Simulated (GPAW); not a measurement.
Runs of GPAW 26.7.0 on TiC. Symmetry: Fm-3m, No. 225, cubic system. Conventional cell: a = 4.331 Å, b = 4.331 Å, c = 4.331 Å, α = 90.00°, β = 90.00°, γ = 90.00°. Around Ti (site symmetry m-3m) lie 6 C at 2.17 Å. C (site symmetry m-3m) is surrounded by 6 Ti at 2.17 Å. The cell is a database's computed one.

| task | level | potentials or basis | cell | optimizer | fmax | max steps | convergence | target pressure | gap on the mesh (eV) | pressure (GPa) | relaxed volume (Å³/atom) |
| --- | --- | --- | --- | --- | --- | --- | --- | --- | --- | --- | --- |
| relaxation of cell and atoms | PBEsol+D3(BJ) | PAW data sets generated in the run's folder for this functional, pw | relaxed | BFGS | 0.02 eV/Å | 100 | density=1e-05 forces=0.0001 | - | none | 0.0 | 9.68 |
| relaxation of cell and atoms | RPBE+D4 | the program's PAW data sets (release 1.2.1) made for this functional, pw | relaxed | LBFGS | 0.01 eV/Å | 40 | density=1e-05 forces=0.0001 | - | none | 0.1 | (a) |
| relaxation of cell and atoms | PBEsol+D4 | PAW data sets generated in the run's folder for this functional, pw | relaxed to 20 GPa | LBFGS | 0.01 eV/Å | 40 | density=1e-05 forces=0.0001 | 20 GPa | none | 19.9 | - |
| relaxation of cell and atoms | RPBE+D3(BJ) | the program's PAW data sets (release 1.2.1) made for this functional, pw | relaxed | LBFGS | 0.01 eV/Å | 40 | density=1e-05 forces=0.0001 | - | none | 0.0 | 8.92 |
| Fermi surface | PBEsol | PAW data sets generated in the run's folder for this functional, pw | as given | - | - | - | - | - | none | -5.9 | - |
| electron localisation function | PBEsol | PAW data sets generated in the run's folder for this functional, pw | as given | - | - | - | - | - | none | -5.9 | - |

Alike in all rows: no spin polarisation; k mesh 11 × 11 × 11; cutoff (eV) 800; smearing fermi-dirac 0.05 eV.

Fill in the values left out.

(a) 9.95.

Caveats: the real-space grid changes only in steps as the cell moves (some runs); pairwise dispersion overbinds metals, which lowers pressure and volume (some runs).

A gap of «none» marks a metal or a gap under the smearing width.

Runs at the PBE level aren't shown here.

Run times: 6 timed runs behind this took 15 s to 2.1 min of wall time each (median 60 s), on one thread of Arm Neoverse V2. Among them: PBEsol+D3(BJ) cell relaxation, 53 s; RPBE+D3(BJ) cell relaxation, 68 s; RPBE+D4 cell relaxation, 88 s; PBEsol+D4 cell relaxation, 2.1 min. The times give a sense of scale, and aren't a controlled comparison. The hosts were shared, so the times are rough.
